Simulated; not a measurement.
Crystal: SnIr.

```
Ir Sn
1.0
     3.98000    0.00000    0.00000
    -1.99000    3.44678    0.00000
     0.00000    0.00000    5.55600
Ir Sn
2 2
Cartesian
  0.0000 0.0000 2.7780
  0.0000 0.0000 0.0000
  1.9900 1.1489 4.1670
  0.0000 2.2979 1.3890
```

Program: an electronic-structure code. Alike in all runs: potentials or basis built-in PAW; no spin polarisation; cell as given; k mesh 4 × 4 × 3; smearing fermi-dirac 0.05 eV; the mesh is coarse, so values aren't converged.

Problem. Order these runs on this cell by their pressure, lowest first.
A. level r2SCAN50; cutoff (eV) 500
B. level HF; cutoff (eV) 420
C. level HSE03; cutoff (eV) 420; points for each segment of the path 4
D. level HSEsol; cutoff (eV) 420; points for each segment of the path 4
E. level B3LYP; cutoff (eV) 420

Solution. A (-5.0 GPa), D (-2.6 GPa), C (2.0 GPa), B (5.2 GPa), E (9.6 GPa).

Caveats: all runs use coarse meshes; the PAW data sets come from PBE, with cores solved anew for the run's functional, which leaves a small shift of forces and pressure; the thresholds are loose for stress.

Timing: 5 timed runs behind this (inputs of 4 atoms) needed 29 to 53 s of wall time each (median 44 s), on one NVIDIA H100 GPU, with 2 threads of AMD EPYC 7R13 (Zen 3). The hosts were shared with other jobs. The program was a development build.
